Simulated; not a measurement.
## Zn on a Ga site in GaP

Computed with DFT PBE, scalar-relativistic, plane waves, PAW. (420 eV cutoff, 2×2×2 k-mesh, Gaussian smearing of 0.01 eV, collinear spin in charge 0 alone)

Host crystal, relaxed:

```
Ga P
1.0
     0.00000    2.75256    2.75256
     2.75256    0.00000    2.75256
     2.75256    2.75256    0.00000
Ga P
1 1
Direct
  0.00000 0.00000 0.00000
  0.75000 0.75000 0.75000
```

Supercell of 54 atoms, rows in host cell vectors: 0 3 0; 0 0 3; 3 0 0. Atoms relax at the host's cell from a start displaced at random by 0.06 Å near the defect, so other minima may exist. The cell is small, so energies carry finite-size errors of tenths of an eV. The host's Kohn–Sham gap is 1.58 eV.

Defect: Zn on a Ga site at (0.000, 0.000, 0.000) of the host cell, charge -1.

Problem. Give the relaxed supercell.

Solution.
```
Zn Ga P
1.0
     8.25768    0.00000    8.25768
     8.25768    8.25768    0.00000
     0.00000    8.25768    8.25768
Zn Ga P
1 26 27
Direct
  0.33391 0.33333 0.99953
  0.33206 0.66676 0.99794
  0.33206 0.00340 0.99793
  0.66704 0.33182 0.99797
  0.66724 0.66700 0.99896
  0.66708 0.00333 0.99795
  0.00367 0.33183 0.99795
  0.00369 0.66672 0.99794
  0.00067 0.00042 0.99868
  0.33205 0.33180 0.33291
  0.33311 0.66699 0.33309
  0.33205 0.00339 0.33290
  0.66722 0.33285 0.33311
  0.66722 0.66699 0.33311
  0.66656 0.00057 0.33245
  0.00367 0.33182 0.33285
  0.00085 0.66629 0.33243
  0.00085 0.00058 0.33243
  0.33206 0.33181 0.66951
  0.33207 0.66674 0.66955
  0.33278 0.00041 0.66654
  0.66705 0.33181 0.66948
  0.66655 0.66630 0.66673
  0.66656 0.00058 0.66671
  0.00063 0.33256 0.66655
  0.00087 0.66629 0.66671
  0.00065 0.00041 0.66655
  0.25104 0.25075 0.24760
  0.25093 0.58292 0.24907
  0.25093 0.91724 0.24906
  0.58317 0.25066 0.24909
  0.58371 0.58345 0.24956
  0.58319 0.91724 0.24906
  0.91749 0.25067 0.24906
  0.91749 0.58293 0.24906
  0.91708 0.91682 0.24943
  0.25064 0.25041 0.58263
  0.25095 0.58292 0.58336
  0.25067 0.91644 0.58261
  0.58318 0.25068 0.58336
  0.58319 0.58293 0.58337
  0.58354 0.91682 0.58297
  0.91676 0.25041 0.58257
  0.91707 0.58331 0.58296
  0.91707 0.91682 0.58296
  0.25105 0.25076 0.91689
  0.25107 0.58140 0.91691
  0.25068 0.91646 0.91654
  0.58192 0.25070 0.91684
  0.58318 0.58293 0.91682
  0.58319 0.91724 0.91681
  0.91675 0.25043 0.91655
  0.91750 0.58294 0.91680
  0.91678 0.91643 0.91655
```
Around the defect: 4 P at 2.37 Å. The run ended with a moment of 0.00 μB (no spin polarisation).

Cost: 3 runs of about 120 core-minutes in all, on Intel Xeon Processor @ 2.50GHz (Skylake/Cascade Lake) (shared hosts).